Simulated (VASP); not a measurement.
# NiO2: equation of state with PBE

The system is NiO2.

```
Ni O
1.0
     2.79878    0.00000    0.00000
    -1.39939    2.42382    0.00000
     0.00000    0.00000    4.61827
Ni O
1 2
Direct
  0.00000 0.00000 0.50000
  0.33333 0.66667 0.29396
  0.66667 0.33333 0.70604
```

The cell comes from a database or a generator and needn't be the stable form of this composition.

| Quantity | Value |
| --- | --- |
| Program | VASP 6.6.1 |
| Task | equation of state |
| Functional | PBE |
| Potentials or basis | VASP PAW PBE potentials, release 64 (Ni, O) |
| Cutoff | 520 eV |
| k mesh | 11 × 11 × 6 |
| Occupations | fermi-dirac, width 0.05 eV |
| Spin | collinear spin, ferromagnetic start |
| Starting moments | [1.0, 0.0, 0.0] μB |
| Further INCAR settings | ALGO = Normal; EDIFF = 1e-07; NBANDS = 22 |

```json
{
  "Equilibrium volume": "10.65 Å³/atom",
  "Bulk modulus at fixed shape and positions": "181 GPa",
  "Pressure derivative of the bulk modulus": "4.6"
}
```

Energy against volume, from the lowest point:
| volume (Å³/atom) | energy (meV/atom) |
| --- | --- |
| 9.816 | 43.40 |
| 10.025 | 23.53 |
| 10.234 | 10.11 |
| 10.443 | 2.47 |
| 10.652 | 0.00 |
| 10.861 | 2.19 |
| 11.070 | 8.51 |

All runs of the series together: 10 min on 1 thread of Intel(R) Xeon(R) Platinum 8488C (Sapphire Rapids) (shared host).

Caveat: the cell was scaled at fixed shape and fractional positions, which overstates the stiffness of a crystal with free parameters, most of all of layers and chains.
